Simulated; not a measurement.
**NaTiPO5 — ⁴⁷Ti nuclear quadrupole resonance**

Cell: a Materials Project structure (computed, not necessarily an observed phase).

Space group P2_1/c (No. 14); a = 6.7261, b = 8.5828, c = 7.2103 Å, β = 115.39°.

| site | Wyckoff | site symmetry | x | y | z |
| --- | --- | --- | --- | --- | --- |
| Na | 4e | 1 | 0.7505 | 0.0790 | 0.2275 |
| Ti | 4e | 1 | 0.7515 | 0.7427 | 0.9831 |
| P | 4e | 1 | 0.2504 | 0.5706 | 0.7506 |
| O13 | 4e | 1 | 0.7523 | 0.6824 | 0.7520 |
| O17 | 4e | 1 | 0.3373 | 0.4667 | 0.6234 |
| O21 | 4e | 1 | 0.1590 | 0.4687 | 0.8751 |
| O25 | 4e | 1 | 0.0695 | 0.8180 | 0.1042 |
| O29 | 4e | 1 | 0.4365 | 0.8217 | 0.3992 |

One atom of each set is listed.

The numbers come from a DFT calculation (r2SCAN, plane waves and PAW, scalar-relativistic, 500 eV cutoff, Γ-centred 4×3×3 k-points, Fermi–Dirac smearing 0.02 eV).

⁴⁷Ti: I = 5/2, Q = 302.0 mb (year-2017 value). Static lattice, zero field.

(1) The simulated lines lie at 12.2, 22.1 MHz. What are |C_Q|, η and |V_zz| at Ti?

## Answers

(1) For I = 5/2 and η = 0 the lines are 3|C_Q|/20 and twice that; η pulls their ratio below 2. Here |C_Q| = 74.8 MHz, η = 0.28 and |V_zz| = 10.24 × 10²¹ V/m². The calculation gives V_zz negative; the lines don't show the sign. The site has 6 O at 1.75–2.06 Å.

At Ti V_zz points along its shortest bond, to O (within 4°).

At this cell the r2SCAN pressure is -5 GPa, so with r2SCAN the cell would shrink if it were relaxed. The entry's cell may itself be off. The largest force is 0.4 eV/Å, so the atoms aren't at the calculated equilibrium and relaxing them would move these values.

Hardware: 1 thread of Arm Neoverse V1 (aarch64; 8 cores open to the job, memory cap 2.5 GiB, no GPU), a shared host with a load of 0.3 a core. Wall time 3.5 min, CPU time 3.5 min, peak memory 1.8 GiB.
